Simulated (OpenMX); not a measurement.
# KF (Pm-3m) in OpenMX: reference runs

How does KF come out in PBE? The cell is run as given and disturbed.

All numbers are computed with OpenMX 3.8.5; they aren't measurements. Logs are shortened: lines on timing, memory, paths and dates and some standing lists are left out, and cuts for length are marked.

### 1 Starting point

The structure is cubic, space group Pm-3m (No. 221). Conventional cell: a = 3.259 Å, b = 3.259 Å, c = 3.259 Å, α = 90.00°, β = 90.00°, γ = 90.00°. Around K (site symmetry m-3m) lie 8 F at 2.82 Å. F (site symmetry m-3m) is surrounded by 8 K at 2.82 Å.

The cell comes from a database or a generator and needn't be the stable form of this composition.

### 2 Single point, PBE

KF.dat

```
System.CurrrentDirectory             ./
System.Name                          KF
DATA.PATH                            ./DFT_DATA13
level.of.stdout                      1
level.of.fileout                     0
Species.Number                       2
<Definition.of.Atomic.Species
  K   K10.0-s3p2d1           K_PBE13
  F   F6.0-s2p2d1            F_PBE13
Definition.of.Atomic.Species>

Atoms.Number                         2
Atoms.SpeciesAndCoordinates.Unit     FRAC
<Atoms.SpeciesAndCoordinates
    1  K     0.0000000000    0.0000000000    0.0000000000   4.500  4.500
    2  F     0.5000000000    0.5000000000    0.5000000000   3.500  3.500
Atoms.SpeciesAndCoordinates>

Atoms.UnitVectors.Unit               Ang
<Atoms.UnitVectors
     3.2589550000    0.0000000000    0.0000000000
     0.0000000000    3.2589550000    0.0000000000
     0.0000000000    0.0000000000    3.2589550000
Atoms.UnitVectors>

scf.XcType                           GGA-PBE
scf.SpinPolarization                 off
scf.ElectronicTemperature            580.226
scf.energycutoff                     350.0
scf.maxIter                          100
scf.EigenvalueSolver                 band
scf.Kgrid                            9 9 9
scf.Mixing.Type                      rmm-diisk
scf.Init.Mixing.Weight               0.05
scf.Min.Mixing.Weight                0.001
scf.Max.Mixing.Weight                0.3
scf.Mixing.History                   25
scf.Mixing.StartPulay                8
scf.criterion                        1.0e-8
scf.stress.tensor                    on
MD.Type                              nomd
```

Potentials or basis: OpenMX 2013 PBE set, K10.0-s3p2d1, F6.0-s2p2d1, grid cutoff 350 Ry.

Command:

```bash
$ openmx KF.dat -nt 1 > KF.std
```

KF.out:

```text
Required cutoff energy (Ryd) for 3D-grids = 350.0000
      Used cutoff energy (Ryd) for 3D-grids = 337.2487, 337.2487, 337.2487
  Num. of grids of a-, b-, and c-axes = 36, 36, 36

  Num.Grid1.    36
  Num.Grid2.    36
  Num.Grid3.    36

  Cell_Volume =    233.577818746623 (Bohr^3)
  GridVol     =      0.005006383289 (Bohr^3)
  Cell vectors (bohr) of the grid cell (gtv)
    gtv_a =  0.171070332197,  0.000000000000,  0.000000000000
    gtv_b =  0.000000000000,  0.171070332197,  0.000000000000
    gtv_c =  0.000000000000,  0.000000000000,  0.171070332197
    |gtv_a| =  0.171070332197
    |gtv_b| =  0.171070332197
    |gtv_c| =  0.171070332197

***********************************************************

***********************************************************
                  SCF history at MD= 1
***********************************************************

   SCF=   1  NormRD=  1.000000000000  Uele= -12.234272844360
   SCF=   2  NormRD=  1.398796076568  Uele= -12.146860919560
   SCF=   3  NormRD=  1.333105821922  Uele= -12.122687507721
   SCF=   4  NormRD=  0.662305494952  Uele= -11.874335565555
   SCF=   5  NormRD=  0.341594031165  Uele= -11.710532414426
   SCF=   6  NormRD=  0.287949910093  Uele= -11.649436772992
   SCF=   7  NormRD=  0.215004067692  Uele= -11.641483872242
   SCF=   8  NormRD=  0.153010168116  Uele= -11.639056776049
   SCF=   9  NormRD=  0.009449428189  Uele= -11.629097327369
   SCF=  10  NormRD=  0.009533085059  Uele= -11.622303318559
   SCF=  11  NormRD=  0.000351219079  Uele= -11.624238796437
   SCF=  12  NormRD=  0.000035268353  Uele= -11.624328492901
   SCF=  13  NormRD=  0.000000635417  Uele= -11.624314354902
   SCF=  14  NormRD=  0.000000086219  Uele= -11.624314239323
   SCF=  15  NormRD=  0.000000017925  Uele= -11.624314211557
   SCF=  16  NormRD=  0.000000001731  Uele= -11.624314204997

***********************************************************
        Total energy (Hartree) at MD = 1
***********************************************************

  Uele.        -11.624314204997

  Ukin.         27.963634591936
  UH0.        -898.240000204359
  UH1.           0.026281097228
  Una.         -29.089957384232
  Unl.           0.894556272700
  Uxc0.         -5.039310667046
  Uxc1.         -5.039310667046
  Ucore.       855.149784136263
  Uhub.          0.000000000000
  Ucs.           0.000000000000
  Uzs.           0.000000000000
  Uzo.           0.000000000000
  Uef.           0.000000000000
[... 80 lines left out ...]
    2   -1.05867851812779  -1.05867851812779
    3   -0.73750133649155  -0.73750133649155
    4   -0.73750133545323  -0.73750133545323
    5   -0.73750132758136  -0.73750132758136
    6   -0.36496060483559  -0.36496060483559
    7   -0.36496060173768  -0.36496060173768
    8   -0.36496058721675  -0.36496058721675
    9   -0.13400735562995  -0.13400735562995
   10   -0.06072613176929  -0.06072613176929
   11   -0.06072611356195  -0.06072611356195
   12    0.13320212296515   0.13320212296515
   13    0.13320212828839   0.13320212828839
   14    0.13320212916627   0.13320212916627
   [... 13 higher levels ...]

***********************************************************
                   Mulliken populations
***********************************************************

  Total spin moment (muB)   0.000000000

                    Up spin      Down spin     Sum           Diff
      1    K      4.152314562  4.152314562   8.304629124   0.000000000
      2    F      3.847685438  3.847685438   7.695370876   0.000000000

 Sum of MulP: up   =     8.00000 down          =     8.00000
              total=    16.00000 ideal(neutral)=    16.00000

  Decomposed Mulliken populations

    1    K          Up spin      Down spin     Sum           Diff
            multiple
  s           0    1.006311626  1.006311626   2.012623252   0.000000000
   sum over m      1.006311626  1.006311626   2.012623252   0.000000000
  s           1    0.059461015  0.059461015   0.118922029   0.000000000
   sum over m      0.059461015  0.059461015   0.118922029   0.000000000
  s           2    0.000129744  0.000129744   0.000259488   0.000000000
   sum over m      0.000129744  0.000129744   0.000259488   0.000000000
   sum over m+mul  1.065902385  1.065902385   2.131804770   0.000000000
  px          0    0.993519693  0.993519693   1.987039386   0.000000000
  py          0    0.993519717  0.993519717   1.987039433   0.000000000
  pz          0    0.993519720  0.993519720   1.987039441   0.000000000
   sum over m      2.980559130  2.980559130   5.961118260   0.000000000
  px          1    0.008585523  0.008585523   0.017171046   0.000000000
  py          1    0.008585568  0.008585568   0.017171136   0.000000000
  pz          1    0.008585546  0.008585546   0.017171091   0.000000000
   sum over m      0.025756637  0.025756637   0.051513273   0.000000000
   sum over m+mul  3.006315767  3.006315767   6.012631533   0.000000000
  d3z^2-r^2   0    0.010888589  0.010888589   0.021777178   0.000000000
  dx^2-y^2    0    0.010888586  0.010888586   0.021777172   0.000000000
  dxy         0    0.019439734  0.019439734   0.038879469   0.000000000
  dxz         0    0.019439729  0.019439729   0.038879458   0.000000000
  dyz         0    0.019439772  0.019439772   0.038879544   0.000000000
   sum over m      0.080096411  0.080096411   0.160192821   0.000000000
   sum over m+mul  0.080096411  0.080096411   0.160192821   0.000000000

    2    F          Up spin      Down spin     Sum           Diff
            multiple
  s           0    0.977931374  0.977931374   1.955862748   0.000000000
   sum over m      0.977931374  0.977931374   1.955862748   0.000000000
  s           1    0.003261829  0.003261829   0.006523658   0.000000000
   sum over m      0.003261829  0.003261829   0.006523658   0.000000000
   sum over m+mul  0.981193203  0.981193203   1.962386406   0.000000000
  px          0    0.949981459  0.949981459   1.899962919   0.000000000
  py          0    0.949981310  0.949981310   1.899962621   0.000000000
  pz          0    0.949981335  0.949981335   1.899962670   0.000000000
   sum over m      2.849944105  2.849944105   5.699888209   0.000000000
  px          1    0.004683088  0.004683088   0.009366177   0.000000000
  py          1    0.004683084  0.004683084   0.009366169   0.000000000
  pz          1    0.004683085  0.004683085   0.009366169   0.000000000
   sum over m      0.014049258  0.014049258   0.028098515   0.000000000
   sum over m+mul  2.863993362  2.863993362   5.727986724   0.000000000
  d3z^2-r^2   0    0.000554290  0.000554290   0.001108580   0.000000000
  dx^2-y^2    0    0.000554290  0.000554290   0.001108580   0.000000000
  dxy         0    0.000463431  0.000463431   0.000926862   0.000000000
  dxz         0    0.000463430  0.000463430   0.000926861   0.000000000
  dyz         0    0.000463432  0.000463432   0.000926863   0.000000000
   sum over m      0.002498873  0.002498873   0.004997745   0.000000000
   sum over m+mul  0.002498873  0.002498873   0.004997745   0.000000000

***********************************************************
       xyz-coordinates (Ang) and forces (Hartree/Bohr)
***********************************************************

<coordinates.forces
  2
    1     K     0.00000   0.00000   0.00000  -0.000000000022  0.000000000000 -0.000000000000
    2     F     1.62948   1.62948   1.62948   0.000000000021 -0.000000000000  0.000000000000
coordinates.forces>

***********************************************************
       Fractional coordinates of the final structure
***********************************************************

     1      K     0.00000000000000   0.00000000000000   0.00000000000000
     2      F     0.50000000000000   0.50000000000000   0.50000000000000
```

KF.std:

```text
*******************************************************
 Welcome to OpenMX   Ver. 3.8.5
 Copyright (C), 2002-2014, T. Ozaki
 OpenMX comes with ABSOLUTELY NO WARRANTY.
 This is free software, and you are welcome to
 redistribute it under the constitution of the GNU-GPL.
*******************************************************
[... 216 lines left out ...]
  Uzs   =       0.000000000000
  Uzo   =       0.000000000000
  Uef   =       0.000000000000
  UvdW  =       0.000000000000
  Utot  =     -53.374322824556

*******************************************************
             MD or geometry opt. at MD = 1
*******************************************************

outputting data on grids to files...

The calculation was normally finished.
```

It took 2.2 min on 1 thread of Arm Neoverse V1, shared host; peak memory 1 GiB.

What came out:

| Quantity | Value |
| --- | --- |
| Free energy | -1452.3893 eV |
| Pressure | -0.2 GPa |
| Band gap on the k mesh | 6.24 eV, indirect (least direct gap 6.28 eV) |
| Mulliken charges | K +0.70; F -0.70 e |

Levels at points of the mesh, in eV from the valence-band top:
```
           k point  band 6  band 7  band 8  band 9  band 10  band 11
(0.00, 0.00, 0.00)   -0.04   -0.04   -0.04    6.24     8.23     8.23
```

Caveat: Mulliken charges move with the basis; an odd mesh through Γ misses points on the zone boundary, where band edges often lie; the basis of atomic orbitals isn't converged, which shifts pressures, moduli and gaps.

### 3 Single point, PBE (atoms moved at random, drawn with an rms of 0.05 Å)

KF.dat: that of step 2 with these lines changed.

```diff
@@ -14,4 +14,4 @@
 <Atoms.SpeciesAndCoordinates
-    1  K     0.0000000000    0.0000000000    0.0000000000   4.500  4.500
-    2  F     0.5000000000    0.5000000000    0.5000000000   3.500  3.500
+    1  K    -0.0011440000    0.0091140000   -0.0103870000   4.500  4.500
+    2  F     0.5052220000    0.4918970000    0.4872750000   3.500  3.500
 Atoms.SpeciesAndCoordinates>
```

Potentials or basis: OpenMX 2013 PBE set, K10.0-s3p2d1, F6.0-s2p2d1, grid cutoff 350 Ry.

Command:

```bash
$ openmx KF.dat -nt 1 > KF.std
```

KF.out:

```text
Required cutoff energy (Ryd) for 3D-grids = 350.0000
      Used cutoff energy (Ryd) for 3D-grids = 337.2487, 337.2487, 337.2487
  Num. of grids of a-, b-, and c-axes = 36, 36, 36

  Num.Grid1.    36
  Num.Grid2.    36
  Num.Grid3.    36

  Cell_Volume =    233.577818746623 (Bohr^3)
  GridVol     =      0.005006383289 (Bohr^3)
  Cell vectors (bohr) of the grid cell (gtv)
    gtv_a =  0.171070332197,  0.000000000000,  0.000000000000
    gtv_b =  0.000000000000,  0.171070332197,  0.000000000000
    gtv_c =  0.000000000000,  0.000000000000,  0.171070332197
    |gtv_a| =  0.171070332197
    |gtv_b| =  0.171070332197
    |gtv_c| =  0.171070332197

[... 184 lines left out ...]
   sum over m      0.003259480  0.003259480   0.006518961   0.000000000
   sum over m+mul  0.981163767  0.981163767   1.962327533   0.000000000
  px          0    0.949971657  0.949971657   1.899943314   0.000000000
  py          0    0.950006152  0.950006152   1.900012304   0.000000000
  pz          0    0.949940864  0.949940864   1.899881728   0.000000000
   sum over m      2.849918673  2.849918673   5.699837346   0.000000000
  px          1    0.004675849  0.004675849   0.009351699   0.000000000
  py          1    0.004681440  0.004681440   0.009362881   0.000000000
  pz          1    0.004680082  0.004680082   0.009360164   0.000000000
   sum over m      0.014037372  0.014037372   0.028074744   0.000000000
   sum over m+mul  2.863956045  2.863956045   5.727912090   0.000000000
  d3z^2-r^2   0    0.000556635  0.000556635   0.001113269   0.000000000
  dx^2-y^2    0    0.000555524  0.000555524   0.001111047   0.000000000
  dxy         0    0.000465335  0.000465335   0.000930670   0.000000000
  dxz         0    0.000469951  0.000469951   0.000939902   0.000000000
  dyz         0    0.000465856  0.000465856   0.000931711   0.000000000
   sum over m      0.002513300  0.002513300   0.005026599   0.000000000
   sum over m+mul  0.002513300  0.002513300   0.005026599   0.000000000

***********************************************************
       xyz-coordinates (Ang) and forces (Hartree/Bohr)
***********************************************************

<coordinates.forces
  2
    1     K     3.25523   0.02970   3.22510   0.000107845024 -0.000206021595 -0.000051781229
    2     F     1.64650   1.60307   1.58801  -0.000162650829  0.000183206318  0.000029249162
coordinates.forces>

***********************************************************
       Fractional coordinates of the final structure
***********************************************************

     1      K     0.99885600000000   0.00911400000000   0.98961300000000
     2      F     0.50522200000000   0.49189700000000   0.48727500000000
```

KF.std:

```text
*******************************************************
 Welcome to OpenMX   Ver. 3.8.5
 Copyright (C), 2002-2014, T. Ozaki
 OpenMX comes with ABSOLUTELY NO WARRANTY.
 This is free software, and you are welcome to
 redistribute it under the constitution of the GNU-GPL.
*******************************************************
[... 218 lines left out ...]
  Uzs   =       0.000000000000
  Uzo   =       0.000000000000
  Uef   =       0.000000000000
  UvdW  =       0.000000000000
  Utot  =     -53.374304535493

*******************************************************
             MD or geometry opt. at MD = 1
*******************************************************

outputting data on grids to files...

The calculation was normally finished.
```

Run time: 2.3 min. Hardware: 1 thread of Arm Neoverse V1, shared host; peak memory 1 GiB.

Results:

```yaml
Free_energy: -1452.3888 eV
Pressure: -0.1 GPa
Largest_force: 0.013 eV/Å
Band_gap_on_the_k_mesh: 6.24 eV, indirect (least direct gap 6.29 eV)
Mulliken_charges: K +0.70; F -0.70 e
```

Forces on the atoms (eV/Å):
```
K    0.006 -0.011 -0.003
F   -0.008  0.009  0.002
```

Caveat: Mulliken charges move with the basis; an odd mesh through Γ misses points on the zone boundary, where band edges often lie; the basis of atomic orbitals isn't converged, which shifts pressures, moduli and gaps.
